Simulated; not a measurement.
Here is a calculation.

input.yaml

```yaml
crystal:
  lattice:
    - [0.0, 2.7255, 2.7255]
    - [2.7255, 0.0, 2.7255]
    - [2.7255, 2.7255, 0.0]
  atoms:
    - { symbol: P, position: [0.75, 0.75, 0.75] }
    - { symbol: Al, position: [0.0, 0.0, 0.0] }
hamiltonian:
  xc: lda
  pseudopotentials: { kind: paw }
kpoints:
  mp_grid: { grid: [8, 8, 8] }
  band_path:
    path:
      - [[0.0, 0.0, 0.0], [0.5, 0.0, 0.5], [0.5, 0.25, 0.75], [0.375, 0.375, 0.75], [0.0, 0.0, 0.0], [0.5, 0.5, 0.5], [0.625, 0.25, 0.625], [0.5, 0.25, 0.75], [0.5, 0.5, 0.5], [0.375, 0.375, 0.75]]
      - [[0.625, 0.25, 0.625], [0.5, 0.0, 0.5]]
    npoints: 14
scf:
  occupations: { method: fermi_dirac, width: 0.05 }
  n_extra_bands: 6
output:
  forces: true
  stress: true
  eigenvalues: true
  fatbands: true
```

Potentials or basis: built-in PAW.

Run with:

```console
$ dft run input.yaml --threads 2 --pin off --max-ram 5632MiB --backend cpu --events-out ev --progress --plain --runs-dir out
```

(1) Estimate the pressure.

(2) What does it give for the band gap along the path?

Answers

(1) -0.8 GPa.

(2) 1.44 eV, indirect (least direct gap 3.15 eV).

Caveat: the PAW data sets come from PBE, with cores solved anew for the run's functional, which leaves a small shift of forces and pressure.

**Measured values to compare with.**

A printed reference work, data compilation reports, for a bulk crystal of AlP at 4.2 K: band gap 2.505 eV (indirect).

Measured gap of AlP: 2.505 eV (indirect; 4.2 K; a printed reference work, data compilation). This calculation gives 1.44 eV (-1.07 eV). The value is that of LDA, without temperature or zero-point motion. Semilocal functionals fall short of measured gaps as a rule.
